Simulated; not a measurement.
# CaSi3Ir: the effect of functional

The system is CaSi3Ir.

```
Ir Ca Si
1.0
    -2.09450    2.09450    4.94328
     2.09450   -2.09450    4.94328
     2.09450    2.09450   -4.94328
Ir Ca Si
1 1 3
Direct
  0.64712 0.64712 0.00000
  0.99997 0.99997 0.00000
  0.75904 0.25904 0.50000
  0.25904 0.75904 0.50000
  0.40895 0.40895 0.00000
```

The cell is a database's computed one.

Alike in all runs:

```yaml
Program: an electronic-structure code
Task: band structure
Potentials_or_basis: built-in PAW
k_mesh: 7 × 7 × 7
Occupations: fermi-dirac, width 0.05 eV
Spin: no spin polarisation
```

```tsv
functional	cutoff	pressure (GPa)	largest force (eV/Å)
LDA	420 eV (not typed: the program's choice for these potentials)	-4.5	0.29
PBEsol	420 eV (not typed: the program's choice for these potentials)	-1.8	0.20
RPBE	420 eV (not typed: the program's choice for these potentials)	3.9	0.13
revPBE	420 eV (not typed: the program's choice for these potentials)	?	?
BLYP	420 eV (not typed: the program's choice for these potentials)	7.0	0.21
r2SCAN	500 eV (not typed: the program's choice for these potentials)	-0.4	0.16
```

Problem. What does the run with functional revPBE give?

Solution. Pressure 3.4 GPa; largest force 0.12 eV/Å.

Caveats: the PAW data sets come from PBE, with cores solved anew for the run's functional, which leaves a small shift of forces and pressure.

Runs at the PBE level aren't shown here.

Wall times with 5 atoms in the input: PBEsol band structure, 22 s; RPBE band structure, 22 s; BLYP band structure, 23 s; LDA band structure, 32 s; revPBE band structure, 33 s; r2SCAN band structure, 37 s. They ran on 2 threads of Arm Neoverse V1. This isn't a like-for-like benchmark. The hosts were shared, so the times are rough. The program was a development build.
